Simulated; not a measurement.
**Energy against total moment in EuSe**

System: EuSe, a measured crystal structure (space group Fm-3m); the cell holds 2 atoms. Source: COD entry 9008634; it may be a high-temperature, high-pressure or metastable form.

```
CELL_PARAMETERS angstrom
0.00000 3.09550 3.09550
3.09550 0.00000 3.09550
3.09550 3.09550 0.00000
ATOMIC_POSITIONS crystal
Eu 0.00000 0.00000 0.00000
Se 0.50000 0.50000 0.50000
```

Site labels below count the atoms in this order, from 1.

Method: DFT, r2SCAN, PAW, plane waves, scalar-relativistic.

```json
{"Plane-wave cutoff": "500 eV", "k-point mesh": "7×7×7 (Γ-centred)", "Occupations": "Fermi–Dirac smearing, 0.02 eV"}
```

Site moments are integrals over atomic spheres and don't add up to the total.

Spin–orbit coupling is left out, so orbital moments of the f shell are missing. A semilocal functional without U tends to delocalise d and f electrons. The cell's symmetry can hold the f shell in a filling that isn't the lowest.

The total moment of the cell is held fixed (separate Fermi levels for the two spins), shared at the start among the Eu atoms with one sign; no search for lower states follows. Energies are free energies per cell above the lowest run, the runs with a free moment included. A row is the solution that its start led to, not a proven minimum at that M. The cell holds one magnetic atom, so only parallel order fits; orders in a larger cell may lie lower. The program warns that the SCF threshold is loose for stress, so pressures can be off by 0.1 GPa or more.

The run at M = 5.00 μB took 12 s on 2 threads of x86-64 server CPU, on a shared host, peak memory 0.57 GiB.

| fixed M (μB/cell) | F − F(lowest) (meV/cell) | moments of Eu1 Se2 (μB) | pressure (GPa) |
| --- | --- | --- | --- |
| 1.00 | 7852 | 0.86 -0.01 | -5.3 |
| 3.00 | 5286 | 3.41 -0.08 | -6.8 |
| 5.00 | 2605 | 5.31 -0.08 | -5.1 |
| 7.00 | 0 | 6.86 -0.07 | -1.4 |
| 9.00 | 4423 | 7.18 0.80 | 1.4 |

The lowest fixed-moment run is the one at M = 7.00 μB (0 meV). With the constraint released: “usual moment, free total moment [Eu1 7.00 μB]” ends at 7.00 μB, 0 meV; “usual moment scaled by 0.1, free total moment [Eu1 0.70 μB]” ends at 7.00 μB, 0 meV.
